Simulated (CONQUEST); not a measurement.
## SrCl2 under changes of volume

One of the cells (28.299 Å³/atom); the others are scaled copies at fixed shape and fractional positions:

```xyz
6
Lattice="4.9333 0.0000 0.0000 0.0000 4.9333 0.0000 0.0000 0.0000 6.9767" Properties=species:S:1:pos:R:3 pbc="T T T"
Sr    0.0000    0.0000    0.0000
Sr    2.4666    2.4666    3.4884
Cl    0.0000    2.4666    1.7442
Cl    2.4666    0.0000    5.2325
Cl    0.0000    2.4666    5.2325
Cl    2.4666    0.0000    1.7442
```

```yaml
Program: CONQUEST 1.3
Functional: PBEsol
Potentials_or_basis: PseudoDojo NC PBEsol, DZP, grid of 48 × 48 × 72 points
k_mesh: 6 × 6 × 4
Occupations: fermi-dirac, width 0.05 eV
Spin: no spin polarisation
```

| volume (Å³/atom) | energy over the lowest point (meV/atom) | pressure (GPa) | gap on the mesh (eV) |
| --- | --- | --- | --- |
| 26.601 | ? | ? | ? |
| 27.167 | 1.57 | 0.8 | 5.28 |
| 27.733 | 0.00 | 0.0 | 5.29 |
| 28.299 | 1.24 | -0.7 | 5.25 |
| 28.865 | 4.84 | -1.3 | 5.18 |
| 29.431 | 10.37 | -2.0 | 5.10 |
| 29.997 | 18.50 | -2.6 | 5.03 |

Task: What does the run at 26.601 Å³/atom give?

Result: Energy over the lowest point 6.58 meV/atom; pressure 1.9 GPa; gap on the mesh 5.26 eV.

Worked out: A Birch-Murnaghan fit of order 3 (a polynomial in V^(-2/3)) to the other rows has its minimum at 27.77 Å³/atom with B0 = V·E''(V) = 35 GPa (rough, since the energies scatter). It gives 5.69 meV/atom at 26.601 Å³/atom, against the run's 6.58, and -dE/dV = 1.6 GPa, against 1.9. A parabola through the other rows of the gap, of slope 1.11 eV per unit of ln V there, extrapolates to 5.28 eV, against the run's 5.26.

Energies are extrapolated to zero smearing.

Caveats: the basis of atomic orbitals isn't converged, which shifts pressures, moduli and gaps; the run breaks the cell's symmetry a little (some runs).

A mesh can miss the band edges. Spin-orbit coupling on Sr is left out.

Timing: 7 timed runs behind this (PBEsol equation of state) needed 2 to 2.6 min of wall time each (median 2.3 min), on one thread of AMD EPYC 7R43 (Zen 3). Launch command: `OMP_NUM_THREADS=1 Conquest`. The hosts were shared with other jobs.
